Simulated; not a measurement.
## TiSi: the effect of functional

TiSi:

```
Ti Si
1.0
     3.82411    0.00000    0.00000
     0.00000    1.81866    2.15365
     0.00000   -1.81866    2.15365
Ti Si
1 1
Direct
  0.00000 0.04484 0.04484
  0.50000 0.55666 0.55666
```

The cell comes from a database or a generator and needn't be the stable form of this composition.

The cell isn't the ideal one: volume scaled by 1.02.

Alike in all runs:

| Quantity | Value |
| --- | --- |
| Program | unnamed code |
| Task | single point |
| Potentials or basis | all-electron LAPW, scalar-relativistic |
| Basis error allowed | 0.001 eV/atom |
| k mesh | 7 × 10 × 10 |
| Occupations | fermi-dirac, width 0.05 eV |
| Spin | no spin polarisation |

```tsv
functional	cutoff	pressure (GPa)	largest force (eV/Å)
LDA	234 eV (chosen from the basis error)	?	?
PBEsol	234 eV (chosen from the basis error)	-6.9	0.04
r2SCAN	235 eV (chosen from the basis error)	-4.6	0.04
```

**Question.** What does the run with functional LDA give?

**Answer.** Pressure -10.3 GPa; largest force 0.03 eV/Å.

Wall-clock times with 2 atoms in the input: PBEsol single point, 38 s; LDA single point, 38 s; r2SCAN single point, 50 s. They ran on one thread of Arm Neoverse N1. The times give a sense of scale, and aren't a controlled comparison. The hosts were shared with other jobs. The program was a development build.
